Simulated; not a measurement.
Choice of functional: Pa

```
Pa
1.0
    -1.97000    1.97000    1.62200
     1.97000   -1.97000    1.62200
     1.97000    1.97000   -1.62200
Pa
1
Direct
  0.00000 0.00000 0.00000
```

The cell is COD entry 1537782, as deposited and not checked against the literature; nothing was relaxed.

Where the f shell is localised, expect the real compound to differ from this run without U.

No spin–orbit coupling, which matters for the heavy atoms here.

One fixed cell is solved with several functionals by LAPW (all electrons), scalar-relativistically. A positive pressure means that the functional wants a larger cell.

Numerical set-up: a Γ-centred 13×13×13 k mesh, Fermi–Dirac smearing of 0.05 eV, basis error target 0.5 meV/atom, no spin polarisation.

**Question.** One of the runs gave P (GPa) = -6.52, lowest level at Γ above −25 eV, from the valence-band top or, without a gap, the Fermi level (eV) = -16.59. Which setting was it?
A. LDA
B. PBEsol
C. r²SCAN
D. PBE

**Answer.** B. The full set:
| setting | P (GPa) | lowest level at Γ above −25 eV, from the valence-band top or, without a gap, the Fermi level (eV) |
| --- | --- | --- |
| PBE | -1.39 | -16.61 |
| LDA | -8.55 | -16.61 |
| PBEsol | -6.52 | -16.59 |
| r²SCAN | -2.34 | -17.42 |

Timing: 4 timed runs behind this needed 20 to 36 s of wall time each, on one thread (processor not recorded). The program was a development build.
